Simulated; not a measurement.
input.yaml

```yaml
crystal:
  lattice:
    - [3.3346459039, 0.0, 0.0]
    - [0.0, 3.3346459039, 0.0]
    - [0.0, 0.0, 3.3346459039]
  atoms:
    - { symbol: Hf, position: [0.0, 0.0, 0.0] }
    - { symbol: Pt, position: [0.5, 0.5, 0.5] }
basis:
  ecutwfc: 500
kpoints:
  mp_grid: { grid: [12, 12, 12] }
  band_path:
    path:
      - [[0.0, 0.0, 0.0], [0.0, 0.5, 0.0], [0.5, 0.5, 0.0], [0.0, 0.0, 0.0], [0.5, 0.5, 0.5], [0.0, 0.5, 0.0]]
      - [[0.5, 0.5, 0.5], [0.5, 0.5, 0.0]]
    npoints: 14
hamiltonian:
  xc: r2scan
scf:
  occupations: { method: gaussian, width: 0.1 }
output:
  forces: true
  stress: true
  eigenvalues: true
  populations: true
  dos: { projected: true, de: 0.02, nscf_kmesh: { grid: [18, 18, 18] } }
  bader: true
```

It can be run as
```bash
dft run input.yaml --threads 1 --pin off --backend cpu --events-out ev --progress --plain --runs-dir out  # memory cap (--max-ram) not shown
```

Computed with DFT r2SCAN, scalar-relativistic, plane waves, PAW.

Abridged output:

```
Pseudopotentials: kind: paw
Pseudopotential: Hf, paw, valence charge 26, recommended cutoff 500 eV (meta_gga)
Pseudopotential: Pt, paw, valence charge 18, recommended cutoff 500 eV (meta_gga)
Functional definition: r2SCAN
Crystal: 2 atoms, lattice volume = 37.081 Å³
Basis set: ecut = 500 eV, 925 PW (Γ), exchange–correlation on 100×100×100 points (64 copies of the dense FFT grid, shifted against one another)
Bands: 27, of which v1, the nominal top of the filled ones, is band 22 counted from 1 (21 counted from 0)
Symmetry: 48 space group operations
Space group: Pm-3m (ITA 221), of the structure as read, at distance tolerance 3.3e-5 Å
k-points: 84 of 1728
Initial density: superposition of atomic densities (neutral atoms: chi_scale 0, normalization atom), corrected by the library's trained network
Initial wavefunctions: pseudopotential atomic-orbital guess
Functional: x = r2scan, c = r2scan; τ floored in thin density (d = 2e-4 eV/Å³)
SCF iter   1: F=—  HF=-28271.875402 eV  |F-HF|=—  |Δ(HF+E_count)|=         —  Δρ=1.46e-2  dr2=1.31e-1  dr2_τ=5.49e-2  ethr=1.77e-3  ⟨swp⟩=5.2  Hψ=8086  notcnv=0
SCF iter   2: F=—  HF=-28271.861198 eV  |F-HF|=—  |Δ(HF+E_count)|=   1.42e-2  Δρ=5.04e-3  dr2=1.68e-2  dr2_τ=3.97e-3  ethr=2.98e-4  ⟨swp⟩=2.0  Hψ=4477  notcnv=0  defer=40
SCF iter   3: F=—  HF=-28271.862351 eV  |F-HF|=—  |Δ(HF+E_count)|=   1.15e-3  Δρ=2.90e-3  dr2=2.73e-3  dr2_τ=4.86e-4  ethr=3.81e-5  ⟨swp⟩=2.8  Hψ=3883  notcnv=0  defer=40
SCF iter   4: F=—  HF=-28271.862749 eV  |F-HF|=—  |Δ(HF+E_count)|=   3.99e-4  Δρ=1.43e-3  dr2=9.06e-4  dr2_τ=6.56e-5  ethr=6.20e-6  ⟨swp⟩=2.0  Hψ=2814  notcnv=0  defer=40
SCF iter   5: F=—  HF=-28271.862766 eV  |F-HF|=—  |Δ(HF+E_count)|=   1.71e-5  Δρ=3.49e-4  dr2=3.40e-5  dr2_τ=3.78e-6  ethr=2.06e-6  ⟨swp⟩=2.1  Hψ=3722  notcnv=0  defer=40
SCF iter   6: F=—  HF=-28271.862797 eV  |F-HF|=—  |Δ(HF+E_count)|=   3.07e-5  Δρ=5.70e-5  dr2=6.48e-7  dr2_τ=1.35e-7  ethr=7.74e-8  ⟨swp⟩=2.0  Hψ=3981  notcnv=0  defer=40
SCF iter   7: F=—  HF=-28271.862798 eV  |F-HF|=—  |Δ(HF+E_count)|=   6.53e-7  Δρ=2.38e-5  dr2=2.48e-7  dr2_τ=1.58e-8  ethr=2.27e-10  ⟨swp⟩=7.4  Hψ=10568  notcnv=0
SCF iter   8: F=-28271.862798 eV  HF=-28271.862798 eV  |F-HF|=1.70e-9  |Δ(HF+E_count)|=   7.23e-8  Δρ=5.03e-6  dr2=6.05e-9  dr2_τ=9.40e-10  ethr=2.27e-10  ⟨swp⟩=4.0  Hψ=8054  notcnv=0
SCF 1 converged in 8 iterations: F = -28271.862798 eV  dr2 = 6.05e-9
SCF converged after 8 iterations
Free energy (F): -28271.862798 eV
Harris-Foulkes:  -28271.862798 eV  (|F-HF|=1.70e-9)
Internal energy: -28271.854962 eV  (E = F + TS)
E sigma→0 (E₀):  -28271.858880 eV
Entropy (-TS):   -0.007836 eV (-3.918 meV/atom)
Fermi energy:    21.896240 eV
--- Per-component energies (eV) ---
  E_band       = -127.894048
  E_kinetic    = 1060.140504
  E_local      = -6475.580129  (includes V_loc(G=0)·N_el)
  E_nonlocal   = -1048.220177
  E_hartree    = 2903.909449
  E_xc         = -534.169789
  E_vxc        = -632.547805  (∫ρ·V_xc dr)
  E_paw        = -16431.381574  (= ΣΔE_a)
  E_vpaw       = 1123.908657  (= ΣTr[D̂ρ^β])
  E_aug_tail   = 0.000146  (compensation charges beyond the density's cutoff)
  E_vtau       = 36.584477  (kinetic-family band-sum trace: ∫τ·v_τ [+ j·A + Jᵃ·Aᵃ] dr)
  E_ewald      = -7746.643419
  E_core_change = 0.090027  (= ΣΔE_core)
  E_smearing   = -0.007836  (= −TS)
--- Forces (eV/Å), atoms counted from 1 ---
  atom   1  Hf     0.00000000     0.00000000     0.00000000
  atom   2  Pt     0.00000000     0.00000000     0.00000000
--- Stress (GPa, compression-positive) ---
       -3.300276       0.000000       0.000000
        0.000000      -3.300276       0.000000
        0.000000       0.000000      -3.300276
  P = ⅓ Tr σ = -3.3003 GPa (-33.003 kbar)
--- Band table (eV; the first three rows and the last of 84) ---
  k-point 0: bands = ["-79.0550", "-42.6925", "-32.6513", "-32.6513", "-32.6513", "-10.5413", "-10.5413", "-10.5413", "8.8975", "8.8975", "8.8975", "8.9047", "8.9047", "8.9047", "8.9176", "12.3474", "15.9649", "15.9649", "18.4690", "18.4690", "18.4690", "23.0777", "23.0777", "26.5794", "26.5794", "26.5794", "28.7990"]
  k-point 1: bands = ["-79.0550", "-42.6919", "-32.6534", "-32.6511", "-32.6511", "-10.5610", "-10.5403", "-10.5403", "8.8963", "8.8981", "8.8981", "8.9025", "8.9051", "8.9051", "8.9167", "12.4921", "16.0233", "16.0547", "18.4485", "18.4485", "18.4989", "22.9433", "23.1062", "25.9461", "25.9461", "26.5038", "28.2198"]
  k-point 2: bands = ["-79.0548", "-42.6901", "-32.6589", "-32.6505", "-32.6505", "-10.6145", "-10.5377", "-10.5377", "8.8929", "8.8967", "8.8988", "8.8988", "8.9070", "8.9070", "8.9142", "12.9153", "16.1920", "16.3001", "18.3951", "18.3951", "18.5828", "22.5728", "23.0935", "24.9349", "24.9349", "26.2976", "27.1186"]
  k-point 83: bands = ["-79.0528", "-42.6606", "-32.6783", "-32.6783", "-32.6783", "-10.7617", "-10.7617", "-10.7617", "8.8921", "8.8931", "8.8931", "8.8931", "8.9179", "8.9179", "8.9179", "17.1722", "17.1722", "17.1722", "19.3631", "19.3631", "19.3631", "19.9292", "19.9292", "24.1000", "27.3301", "27.3301", "30.0429"]
--- Löwdin populations: 2 sites ---
  site symbol q [e]
     0     Hf     25.8145
     1     Pt     17.9001
  spilling = 0.006487 (of n_electrons = 44.000000)
--- Bader charges: 2 sites ---
  site symbol charge [e]  shift [e]
     0     Hf      1.7902     0.0004
     1     Pt     -1.7902     0.0004
  estimated error of the sums over rays = 3.2e-4 e
```

The run converged.

Spin–orbit coupling is left out, which can shift energies with elements as heavy as these.

The r2SCAN single point behind this (2 atoms in its input) took 33 s on one thread (processor not recorded). The program was a development build.
